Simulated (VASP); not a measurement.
Crystal: ZrTiN2.

```
Zr Ti N
1.0
     3.15874    0.00000    0.00000
     0.00000    3.15874    0.00000
     0.00000    0.00000    4.45966
Zr Ti N
1 1 2
Direct
  0.00000 0.00000 0.00000
  0.50000 0.50000 0.50000
  0.50000 0.50000 0.00000
  0.00000 0.00000 0.50000
```

The cell comes from a database or a generator and needn't be the stable form of this composition.

```yaml
Program: VASP 6.6.1
Task: relaxation of cell and atoms
Functional: LDA
Potentials_or_basis: VASP PAW LDA potentials, release 64 (Zr_sv, Ti_sv, N)
Cutoff: 600 eV
k_mesh: 6 × 6 × 5
Occupations: fermi-dirac, width 0.05 eV
Spin: no spin polarisation
```

At the start: pressure -15.0 GPa; volume 11.12 Å³/atom.

Task: Where does the relaxation end?

Result: Over 9 steps the energy falls by 31.2 meV/atom and the volume is 10.50 Å³/atom (-5.6 %); space group P4/mmm (No. 123, to 0.05 Å).

Step by step:
| step | energy change (eV) | largest force (eV/Å) | pressure (GPa) | volume (Å³) |
| --- | --- | --- | --- | --- |
| 1 | 0.0000 | 0.0000 | -15.05 | 44.50 |
| 2 | 0.2699 | 0.0000 | 34.89 | 38.10 |
| 3 | -0.1241 | 0.0000 | -0.46 | 42.07 |
| 4 | -0.1244 | 0.0000 | 0.02 | 42.00 |
| 5 | -0.1244 | 0.0000 | 0.38 | 41.95 |
| 6 | -0.1247 | 0.0000 | 0.29 | 41.97 |
| 7 | -0.1249 | 0.0000 | 0.32 | 41.96 |
| 8 | -0.1249 | 0.0000 | -0.37 | 42.06 |
| 9 | -0.1249 | 0.0000 | -0.07 | 42.01 |

Final structure:
```
Zr Ti N
1.0
     3.10749    0.00000    0.00000
     0.00000    3.10749    0.00000
     0.00000    0.00000    4.35020
Zr Ti N
1 1 2
Direct
  0.00000 0.00000 0.00000
  0.50000 0.50000 0.50000
  0.50000 0.50000 0.00000
  0.00000 0.00000 0.50000
```

Time and hardware: the LDA cell relaxation behind this (4 atoms in its input) took 7.3 min on one MPI rank of Intel Xeon 6975P-C (Granite Rapids). Launch command: `mpirun -np 1 vasp_std > vasp.out`. The host was shared, so the time is rough.
